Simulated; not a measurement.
# SnSe under changes of volume

One of the cells (50.458 Å³/atom); the others are scaled copies at fixed shape and fractional positions:

```xyz
4
Lattice="4.2853 0.0000 0.0000 0.0000 4.2853 0.0000 0.0000 0.0000 10.9907" Properties=species:S:1:pos:R:3 pbc="T T T"
Sn    0.0000    2.1427    6.8996
Sn    2.1427    0.0000    4.0911
Se    0.0000    2.1427    4.2200
Se    2.1427    0.0000    6.7707
```

* Program: an electronic-structure code
* Functional: r2SCAN
* Potentials or basis: all-electron LAPW, scalar-relativistic
* Cutoff: 239 eV (chosen from the basis error)
* Basis error allowed: 0.002 eV/atom
* k mesh: 6 × 6 × 3
* Occupations: fermi-dirac, width 0.05 eV
* Spin: no spin polarisation

| volume (Å³/atom) | energy over the lowest point (meV/atom) | gap on the mesh (eV) | largest force (eV/Å) |
| --- | --- | --- | --- |
| 47.431 | 17.59 | 1.64 | 0.481 |
| 48.440 | 7.57 | 1.70 | 0.309 |
| 49.449 | ? | ? | ? |
| 50.458 | 0.00 | 1.78 | 0.015 |
| 51.468 | 1.65 | 1.80 | 0.135 |
| 52.477 | 6.43 | 1.82 | 0.263 |
| 53.486 | 14.03 | 1.83 | 0.382 |

What does the run at 49.449 Å³/atom give?

Energy over the lowest point 1.84 meV/atom; gap on the mesh 1.76 eV; largest force 0.150 eV/Å.

Worked out: A Birch-Murnaghan fit of order 3 (a polynomial in V^(-2/3)) to the other rows has its minimum at 50.47 Å³/atom with B0 = V·E''(V) = 28 GPa and B' = 4.3 at fixed shape and positions, which overstates the stiffness. It gives 1.85 meV/atom at 49.449 Å³/atom, against the run's 1.84. A parabola through the other rows of the gap, of slope 1.96 eV per unit of ln V there, gives 1.74 eV, against the run's 1.76.

Energies are extrapolated to zero smearing.

Caveats: spin-orbit coupling is left out, which moves the levels of the heavy elements.

A mesh can miss the band edges.

Timing: 7 timed runs behind this (r2SCAN single point; inputs of 4 atoms) took 24 to 26 s of wall time each (median 25 s), on 2 threads of Arm Neoverse V2. Launch command: `dft run input.yaml --threads 2 --pin off --max-ram 8192MiB --backend cpu --events-out ev --progress --plain --runs-dir out`. The hosts were shared, and the program was a development build.
